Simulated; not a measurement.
Bicrystals of relaxed bulk Cu (Fm-3m, 11.96 Å³/atom, gap on the mesh 0.00 eV): one grain is mirrored in the boundary plane and shifted (fractions of the plane's cell), where said the two species change places in it, close atoms are joined, tilt boundaries are opened by 0.15 Å, then atoms and the cell's height are relaxed. Energies are the mean of the cell's two boundaries over the bulk on a matched mesh; other shifts may lie lower.

Level of theory: DFT PBE, scalar-relativistic, plane waves, PAW.

Cutoff 420 eV, Gaussian smearing of 0.10 eV, energies at zero smearing, symmetry of each start kept, no spin polarisation.

```csv
start,atoms,k mesh,boundary energy (mJ/m²),excess width (Å),gap on the mesh (eV)
"Σ5 (310), mirror between planes, shift [0.5, 0]",20,10×6×3,1144,0.29,0
"Σ5 (310), mirror on a plane, shift [0.5, 0]",18,10×6×3,1181,0.32,0
```

Small energy differences in metals hang on the k mesh (about 10 mJ/m² or 1 to 2 meV/atom on the mesh of the relaxation).

Cost: 2 runs of about 3 core-hours in all, on Intel Xeon Processor @ 2.50GHz (Skylake/Cascade Lake) (shared hosts).